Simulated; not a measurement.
**Cancellation of cutoff errors in NaIn**

The calculation used an electronic-structure code, DFT PBEsol, scalar-relativistic, plane waves, PAW.

```
CELL_PARAMETERS angstrom
0.00000 3.66600 3.66600
3.66600 0.00000 3.66600
3.66600 3.66600 0.00000
ATOMIC_POSITIONS crystal
Na 0.00000 0.00000 0.00000
Na 0.25000 0.25000 0.25000
In 0.50000 0.50000 0.50000
In 0.75000 0.75000 0.75000
```

```json
{
 "Γ-centred k-mesh": "10×10×10",
 "occupation rule": "Gaussian smearing, 0.1 eV",
 "spin treatment": "unpolarised"
}
```

A second cell has all atoms moved and the lattice slightly strained:

```yaml
crystal:
  lattice:
    - [0.04090, 3.74386, 3.67461]
    - [3.61956, 0.02961, 3.68591]
    - [3.58224, 3.71783, 0.06693]
  atoms:
    - { symbol: Na, position: [0.00598, 0.99618, 0.00429] }
    - { symbol: Na, position: [0.22832, 0.28756, 0.24401] }
    - { symbol: In, position: [0.50640, 0.49649, 0.51944] }
    - { symbol: In, position: [0.76772, 0.77494, 0.72525] }
```

It ran on a 8×8×8 mesh, another than the first cell's, which shifts the difference by nearly the same amount at every cutoff. Both were run at several values of the cutoff; energies per atom at zero smearing, errors against the largest value (420 eV), which isn't proved converged itself.

```json
{"cutoff": "250 eV", "error, first cell (meV)": "676.34", "error, second cell (meV)": "677.05"}
{"cutoff": "300 eV", "error, first cell (meV)": "56.82", "error, second cell (meV)": "56.44"}
{"cutoff": "350 eV", "error, first cell (meV)": "2.30", "error, second cell (meV)": "2.28"}
```

Task: At the largest value the second cell lies 25.27 meV/atom above the first. What is the error of that difference at each value, and where does each quantity come within 1 meV/atom?

Result: The error of the difference is the second cell's error less the first's:
| cutoff | difference (meV) | its error (meV) |
| --- | --- | --- |
| 250 eV | 25.97 | 0.70 |
| 300 eV | 24.88 | -0.38 |
| 350 eV | 25.25 | -0.02 |

No value below the largest brings the first cell's total energy within 1 meV/atom, while the difference is there from 250 eV on. Most of the error cancels, by a factor of about 148 in the median. A missing short wave mostly misdescribes the region near each nucleus, which both cells share; what doesn't cancel comes largely from the change of volume and bonding.

1 further run of this set isn't shown, and 1 didn't finish or converge.

Run times: 8 timed runs behind this (PBEsol single point; inputs of 4 atoms) took 1.8 to 31 s of wall time each (median 10 s), on 2 threads (processor not recorded). The program was a development build.
